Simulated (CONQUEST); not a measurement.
CsAu under changes of volume

One of the cells (38.600 Å³/atom); the others are scaled copies at fixed shape and fractional positions:

```xyz
2
Lattice="4.2580 0.0000 0.0000 0.0000 4.2580 0.0000 0.0000 0.0000 4.2580" Properties=species:S:1:pos:R:3 pbc="T T T"
Au    0.0000    0.0000    0.0000
Cs    2.1290    2.1290    2.1290
```

```yaml
Program: CONQUEST 1.3
Functional: PBEsol
Potentials_or_basis: PseudoDojo NC PBEsol, DZP, grid of 40 × 40 × 40 points
k_mesh: 6 × 6 × 6
Occupations: fermi-dirac, width 0.05 eV
Spin: no spin polarisation
```

```tsv
volume (Å³/atom)	energy over the lowest point (meV/atom)	pressure (GPa)	gap on the mesh (eV)
36.284	?	?	?
37.056	0.00	-0.1	0.73
37.828	0.80	-0.3	0.77
38.600	3.29	-0.7	0.80
39.372	7.32	-1.0	0.84
40.144	12.24	-1.1	0.87
40.916	17.92	-1.2	0.91
```

Problem. What does the run at 36.284 Å³/atom give?

Solution. Energy over the lowest point 0.68 meV/atom; pressure 0.3 GPa; gap on the mesh 0.69 eV.

Worked out: A Birch-Murnaghan fit of order 3 (a polynomial in V^(-2/3)) to the other rows has its minimum at 37.16 Å³/atom with B0 = V·E''(V) = 22 GPa (rough, since the energies scatter). It gives 1.56 meV/atom at 36.284 Å³/atom, against the run's 0.68, and -dE/dV = 0.6 GPa, against 0.3. A straight line through the other rows of the gap, of slope 1.79 eV per unit of ln V, extrapolates to 0.69 eV, against the run's 0.69.

Energies are extrapolated to zero smearing.

Caveats: spin-orbit coupling is left out, which moves the levels of the heavy elements; the basis of atomic orbitals isn't converged, which shifts pressures, moduli and gaps.

A mesh can miss the band edges.

Run times: 7 timed runs behind this (PBEsol equation of state) needed 2.7 to 3.4 min of wall time each (median 2.8 min), on one thread of Intel Xeon at 2.5 GHz (Skylake/Cascade Lake). Launch command: `OMP_NUM_THREADS=1 Conquest`. The hosts were shared with other jobs, which can slow a run.
